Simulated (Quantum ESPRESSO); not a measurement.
CSO:

```xyz
3
Lattice="2.6007 -3.6279 0.0000 2.6007 3.6279 0.0000 -0.9310 0.0000 4.1416" Properties=species:S:1:pos:R:3 pbc="T T T"
S     0.6916    0.0000    4.1354
O     3.6703    0.0000    1.8075
C     2.7876    0.0000    1.0286
```

The cell comes from a database or a generator and needn't be the stable form of this composition.

Program: Quantum ESPRESSO 7.5. Alike in all runs: task dielectric tensor; no spin polarisation; cell as given; cutoff (eV) 612; smearing fermi-dirac 0.05 eV. Hardware: 1 thread of Intel(R) Xeon(R) 6975P-C (Granite Rapids), with other jobs on the host.

Q: Order these runs on this cell by their wall time, lowest first.
A. level PBEsol; potentials or basis GBRV 1.5 PBEsol; k mesh 6 × 6 × 6, shifted; mesh quality not flagged
B. level PBEsol; potentials or basis GBRV 1.5 PBEsol; k mesh 2 × 2 × 2, shifted; mesh quality coarse
C. level AM05; potentials or basis GBRV 1.5 PBE; k mesh 4 × 4 × 4, shifted; mesh quality not flagged

A: B (53 s), C (120 s), A (400 s).

Caveats: some runs use coarse meshes.
